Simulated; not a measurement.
input.yaml

```yaml
crystal:
  lattice:
    - [4.2700922842, -1.58918246, 0.0016311605]
    - [4.2700922842, 1.58918246, 0.0016311605]
    - [-3.676152092, 0.0, 6.5648625787]
  atoms:
    - { symbol: P, position: [0.1385640608, 0.1385640608, 0.0246066324] }
    - { symbol: P, position: [0.8614359392, 0.8614359392, 0.9753933676] }
    - { symbol: P, position: [0.6012281437, 0.6012281437, 0.3994160832] }
    - { symbol: P, position: [0.3987718563, 0.3987718563, 0.6005839168] }
    - { symbol: W, position: [0.8424010769, 0.8424010769, 0.2938110993] }
    - { symbol: W, position: [0.1575989231, 0.1575989231, 0.7061889007] }
basis:
  ecutwfc: 420
kpoints:
  mp_grid: { grid: [12, 12, 6] }
hamiltonian:
  xc: pbesol
scf:
  occupations: { method: gaussian, width: 0.1 }
output:
  forces: true
  stress: true
  eigenvalues: true
relax:
  adjacent_minimum: "off"
  f_tol: 0.01
  max_steps: 30
  cell: { stress_tol: 0.1, fix: [volume] }
```

Command:
```bash
dft run input.yaml --threads 1 --pin off --max-ram 2560MiB --backend cpu --events-out ev --progress --plain --runs-dir out
```

Method: DFT PBEsol, scalar-relativistic, plane waves, PAW.

From the run's log, abridged (final results; tables in files aren't shown):

```
SCF 6 converged in 4 iterations: F = -23476.137894 eV  dr2 = 4.88e-11
SCF converged after 4 iterations
Free energy (F): -23476.137894 eV
Harris-Foulkes:  -23476.137894 eV  (|F-HF|=0.00e0)
Internal energy: -23476.129865 eV  (E = F + TS)
E sigma→0 (E₀):  -23476.133879 eV
Entropy (-TS):   -0.008029 eV (-1.338 meV/atom)
Fermi energy:    15.298054 eV
--- Per-component energies (eV) ---
  E_band       = -211.281683
  E_kinetic    = 1193.539272
  E_local      = -2175.797556  (includes V_loc(G=0)·N_el)
  E_nonlocal   = 139.852521
  E_hartree    = 822.279454
  E_xc         = -780.136458
  E_vxc        = -727.634558  (∫ρ·V_xc dr)
  E_paw        = -19088.969816  (= ΣΔE_a)
  E_vpaw       = -285.800194  (= ΣTr[D̂ρ^β])
  E_aug_tail   = -0.000107  (compensation charges beyond the density's cutoff)
  E_ewald      = -3587.525142
  E_core_change = 0.627969  (= ΣΔE_core)
  E_smearing   = -0.008029  (= −TS)
--- Forces (eV/Å), atoms counted from 1 ---
  atom   1  P      0.00196413     0.00000000    -0.00056345
  atom   2  P     -0.00196413     0.00000000     0.00056345
  atom   3  P     -0.00195065     0.00000000    -0.00450120
  atom   4  P      0.00195065     0.00000000     0.00450120
  atom   5  W      0.00402774     0.00000000     0.00190911
  atom   6  W     -0.00402774     0.00000000    -0.00190911
--- Stress (GPa, compression-positive) ---
       -5.672163       0.000000      -0.013184
        0.000000      -5.653760       0.000000
       -0.013184       0.000000      -5.633934
  P = ⅓ Tr σ = -5.6533 GPa (-56.533 kbar)
--- Band table (eV; the first three rows and the last of 242) ---
  k-point 0: bands = ["-58.8569", "-58.8446", "-23.3385", "-23.1268", "-23.1150", "-23.1025", "-23.0870", "-23.0747", "-0.0009", "2.2504", "4.5460", "6.8021", "7.6397", "8.6860", "8.9291", "11.6143", "11.7696", "11.8110", "12.0340", "12.3183", "12.9779", "13.1634", "13.5118", "14.9738", "15.7159", "16.3312", "17.0184", "18.1578", "18.8875", "19.2081"]
  k-point 1: bands = ["-58.8569", "-58.8446", "-23.3359", "-23.1271", "-23.1172", "-23.1022", "-23.0868", "-23.0754", "0.0940", "1.9881", "4.7379", "6.7891", "7.7033", "8.7887", "9.0270", "11.1674", "11.6085", "11.9019", "11.9611", "12.4532", "12.9982", "13.2439", "13.3570", "15.1230", "15.9512", "16.0349", "17.1649", "18.3503", "18.7037", "19.2219"]
  k-point 2: bands = ["-58.8569", "-58.8446", "-23.3305", "-23.1277", "-23.1220", "-23.1016", "-23.0859", "-23.0771", "0.3635", "1.4558", "5.0292", "6.7625", "7.9761", "8.8934", "9.2864", "10.4475", "11.4929", "11.7891", "11.9730", "12.3924", "12.6841", "13.3794", "13.6714", "14.8180", "16.1983", "16.4927", "17.3873", "18.0480", "18.2029", "19.0436"]
  k-point 241: bands = ["-58.8569", "-58.8446", "-23.3380", "-23.1278", "-23.1265", "-23.1025", "-23.0882", "-23.0775", "1.8572", "2.2113", "3.2942", "3.9910", "7.6547", "8.2656", "11.7042", "11.8594", "12.0318", "12.0706", "12.1148", "12.9511", "13.3925", "13.4490", "14.2986", "14.8453", "15.9874", "16.3748", "16.4247", "17.4219", "17.7750", "17.9125"]
--- Relaxed structure (5 steps of the walk, 4 accepted, 1 SCFs on fresh bases) ---
  F+E_penalty+E_count = -23476.13789376 eV   max|allowed force component| = 4.501e-3 eV/Å   (the final SCF, on the basis selected at the relaxed cell)
  cell:  # Å, volume = 89.1168 Å³
    - [4.26512577, -1.59440644, 0.00391275]
    - [4.26512577, 1.59440644, 0.00391275]
    - [-3.66836260, 0.0, 6.54900857]
  atoms:
    - { symbol: P, position: [0.13916592, 0.13916592, 0.02535338] }
    - { symbol: P, position: [0.86083407, 0.86083407, 0.97464661] }
    - { symbol: P, position: [0.60033457, 0.60033457, 0.39974823] }
    - { symbol: P, position: [0.39966542, 0.39966542, 0.60025176] }
    - { symbol: W, position: [0.84262011, 0.84262011, 0.29380804] }
    - { symbol: W, position: [0.15737988, 0.15737988, 0.70619195] }
```

The relaxation met its thresholds.

It took 3.4 min on 1 thread of Arm Neoverse V1 (shared host), peak memory 0.73 GiB.

Spin–orbit coupling is left out, which can shift energies with elements as heavy as these.